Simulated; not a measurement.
Crystal: NiS (Millerite).

```
CELL_PARAMETERS angstrom
4.80950 2.77677 1.04997
-4.80950 2.77677 1.04997
0.00000 -5.55353 1.04997
ATOMIC_POSITIONS crystal
Ni 0.26362 0.00019 0.00019
Ni 0.00019 0.00019 0.26362
Ni 0.00019 0.26362 0.00019
S 0.39160 0.72880 0.72880
S 0.72880 0.72880 0.39160
S 0.72880 0.39160 0.72880
```

Base run:

* Program: an electronic-structure code
* Functional: PBEsol
* Potentials or basis: built-in PAW
* Cutoff: 420 eV (not typed: the program's choice for these potentials)
* k mesh: 8 × 8 × 8
* Occupations: fermi-dirac, width 0.05 eV
* Spin: collinear spin, ferromagnetic start
* Starting moments: [2.0, 2.0, 2.0, 0.0, 0.0, 0.0] μB
* Fixed moment: 6 μB

Its results: pressure 5.3 GPa; site moments Ni +1.29; S +0.46 μB; largest force 0.420 eV/Å.

The run is repeated on the same cell with these changes: fixed moment from 6 μB to 3.8 μB; moments at the start from [2.0, 2.0, 2.0, 0.0, 0.0, 0.0] to [1.27, 1.27, 1.27, 0.0, 0.0, 0.0]. What comes out?

Pressure -1.6 GPa; site moments Ni +0.88; S +0.25 μB; largest force 0.150 eV/Å.

Caveats: the total moment is fixed, so each spin has its own Fermi level; the PAW data sets come from PBE, with cores solved anew for the run's functional, which leaves a small shift of forces and pressure; the thresholds are loose for stress.

Of two timed runs behind this (PBEsol single point; inputs of 6 atoms), the shorter took 35 s of wall time and the longer 46 s, on 2 threads of Arm Neoverse V2. Launch command: `dft run input.yaml --threads 2 --pin off --max-ram 5632MiB --backend cpu --events-out ev --progress --plain --runs-dir out`. The hosts were shared, and the program was a development build.
